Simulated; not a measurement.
# I: the effect of functional

I:

```
I
1.0
     3.63503   -2.39502    0.00000
     3.63503    2.39502    0.00000
     0.00000    0.00000    9.79344
I
4
Cartesian
  3.6350 -0.7152 3.7646
  3.6350 1.6799 1.1321
  3.6350 0.7152 6.0288
  3.6350 -1.6799 8.6613
```

Alike in all runs:

```yaml
Program: an electronic-structure code
Task: band structure
Potentials_or_basis: all-electron LAPW, scalar-relativistic
Cutoff: 253 eV (chosen from the basis error)
Basis_error_allowed: 0.002 eV/atom
k_mesh: 7 × 7 × 3
Occupations: fermi-dirac, width 0.05 eV
Spin: no spin polarisation
```

```csv
functional,gap on the mesh (eV),pressure (GPa),largest force (eV/Å)
PBEsol,1.29,0.1,0.76
LDA,?,?,?
r2SCAN,1.60,1.2,0.63
PBE,1.34,1.8,0.85
```

What does the run with functional LDA give?

gap on the mesh 1.24 eV; pressure -0.9 GPa; largest force 0.72 eV/Å.

Caveats: spin-orbit coupling is left out, which moves the levels of the heavy elements.

A k mesh can miss the band edges.

Wall-clock times with 4 atoms in the input: LDA band structure, 42 s; PBEsol band structure, 42 s; PBE band structure, 43 s; r2SCAN band structure, 47 s. They ran on 2 threads of Arm Neoverse V2. This isn't a like-for-like benchmark. The hosts were shared with other jobs. The program was a development build.
